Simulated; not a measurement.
Working through the spin response to a magnetic field of SnPd3, space group Pm-3m

Program: the Python package of the program (0.2.0).

Run as a notebook:

```python
import warnings

import dft as az
import numpy as np
```

```python
warnings.simplefilter("ignore", az.DeckWarning)

structure = (
    az.Lattice.of((3.967, 0.0, 0.0), (0.0, 3.967, 0.0), (0.0, 0.0, 3.967))
    .atom("Sn", (0.0, 0.0, 0.0))
    .atom("Pd", (0.5, 0.5, 0.0))
    .atom("Pd", (0.0, 0.5, 0.5))
    .atom("Pd", (0.5, 0.0, 0.5))
)
```

```python
structure.resolved().sites[-1]
```

    Site(symbol='Pd', position=(0.5, 0.0, 0.5), moment=None, axis=None, held=None, saved=None)

```python
setup = (
    structure.calculation()
    .functional(az.Functional.PBESOL)
    .basis(550)  # a bare number is in eV
    .kpoints(5, center="gamma")
    .occupations("Methfessel-Paxton", width=0.1)  # the run then minimises F = E - TS
    .spin("collinear")
)
# the field acts on the spins alone; such large fields lift the response over the noise
rows = []
for tesla in [-200, 0, 200]:
    summary = (setup.magnetic_field(tesla) if tesla else setup).run().report
    rows.append((tesla, summary["magnetization_mub"], summary["free_energy_ev"], summary["components"].get("e_zeeman", 0.0)))
for row in rows:
    print("; ".join(f"{name} = {round(v, 4) if isinstance(v, float) else v}" for name, v in zip(["B (T)", "moment muB", "F eV", "Zeeman term eV"], row)))
slope = np.polyfit([row[0] for row in rows], [row[1] for row in rows], 1)[0]
print(f"dM/dB = {1000 * slope:.4f} muB per 1000 T per cell")
```

    RunWarning: this spin-polarised run has no starting moment large enough to seed its density, so its SCF can try parallel moments of its own, which can die out, and starts no order whose moments cancel. Behind that start scf.lower_state_search: light tries no other order and makes no probe for moments, and off searches nothing, so another order or size of moments can lie lower. To look for one, [...]
    B (T) = -200; moment muB = -0.0977; F eV = -26671.8654; Zeeman term eV = -0.0011
    B (T) = 0; moment muB = 0.0; F eV = -26671.8648; Zeeman term eV = 0.0
    B (T) = 200; moment muB = 0.0977; F eV = -26671.8654; Zeeman term eV = -0.0011
    dM/dB = 0.4885 muB per 1000 T per cell

What to keep in mind:
- Absolute energies stand on the zero of these potentials, so only differences at equal settings mean something. A total without «per atom» is that of the cell as typed.
- The mesh is modest for a metal, so energies can be off by several to tens of meV an atom and pressures by half a GPa or more; differences at equal mesh fare better.
- The structure is a deposited one; some such entries were measured under pressure or heat, so a shift against it needn't be the functional's error alone.
- Warnings are shown shortened and without file and line.
- Orbital magnetism is left out. The response of a metal hangs strongly on mesh and smearing, and a straight-line fit holds only where the moment is linear in the field.
- The script silences the warnings on its input, which a real study should read.
- Wall time of the script: 4.6 s on 1 thread of AMD EPYC 9R45 96-Core Processor (Zen 5), with other jobs on the host, peak memory 0.47 GiB.

(Lines on the test bed's own set-up are left out of the output.)
